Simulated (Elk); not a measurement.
**Ti: equation of state with PBE**

The system is Ti.

```xyz
2
Lattice="2.9500 0.0000 0.0000 -1.4750 2.5548 0.0000 0.0000 0.0000 4.6800" Properties=species:S:1:pos:R:3 pbc="T T T"
Ti    1.4750    0.8516    3.5100
Ti    0.0000    1.7032    1.1700
```

```yaml
Program: Elk 11.2.3 (patched build)
Task: equation of state
Functional: PBE
Potentials_or_basis: APW+lo converged
rgkmax: 10
k_mesh: 10 × 10 × 6
Occupations: fermi-dirac, width 0.05 eV
Spin: no spin polarisation
Muffin-tin_radii: Ti 2.4 bohr
gmaxvr: 20
lmaxapw: 10
lmaxo: 8
nrmtscf: 1.5
nxlo: 2
lorbcnd: yes
nempty: 8
epspot: 1e-06
epsengy: 1e-05
maxscl: 120
tforce: yes
```

```yaml
Equilibrium_volume: 17.40 Å³/atom
Bulk_modulus_at_fixed_shape_and_positions: 111 GPa
Pressure_derivative_of_the_bulk_modulus: 3.5
```

Energy against volume, from the lowest point:
| volume (Å³/atom) | energy (meV/atom) |
| --- | --- |
| 16.577 | 14.24 |
| 16.930 | 4.31 |
| 17.283 | 0.00 |
| 17.636 | 0.82 |
| 17.988 | 6.32 |
| 18.341 | 16.09 |
| 18.694 | 29.77 |

All runs of the series together: 2.7 min on 4 threads of Intel(R) Xeon(R) Platinum 8488C (Sapphire Rapids), on a shared host.

Caveat: the cell was scaled at fixed shape and fractional positions, which overstates the stiffness of a crystal with free parameters, most of all of layers and chains.
